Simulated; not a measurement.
## CuSe₂ (Pnnm)

Theory: DFT r2SCAN, scalar-relativistic, plane waves, PAW.

Plane waves to 500 eV, a k mesh through Γ of 8×6×10 on the computed 6-atom cell and Gaussian smearing (0.10 eV); no spin polarisation.

The structure is relaxed at this level of theory with its symmetry kept.

```yaml
crystal:
  lattice:
    - [5.03691, 0.00000, 0.00000]
    - [0.00000, 6.17880, 0.00000]
    - [0.00000, 0.00000, 3.77076]
  atoms:
    - { symbol: Cu, position: [0.00000, 0.00000, 0.00000] }
    - { symbol: Cu, position: [0.50000, 0.50000, 0.50000] }
    - { symbol: Se, position: [0.81482, 0.61423, 0.00000] }
    - { symbol: Se, position: [0.18518, 0.38577, 0.00000] }
    - { symbol: Se, position: [0.31482, 0.88577, 0.50000] }
    - { symbol: Se, position: [0.68518, 0.11423, 0.50000] }
```

```
Space group                                                       : Pnnm (No. 58)
Volume per atom                                                   : 19.56 Å³
Formation energy from the elements' standard states (uncorrected) : -0.136 eV/atom
Generalised Kohn–Sham band gap                                    : none (metal)
Density of states at the Fermi level                              : 2.96 states/eV per cell
Löwdin character within 0.5 eV of the Fermi level                 : Se 4p 69 %, Cu 3d 27 %
Bader charges (e)                                                 : Cu (2 in the cell) 0.53, Se (4 in the cell) -0.27
```

A ferromagnetic start lost its moments in a first run, so spin was left out; other magnetic orders weren't tried.

Cost: 1 run of about 6.8 core-minutes, on Arm Neoverse V2 (shared hosts).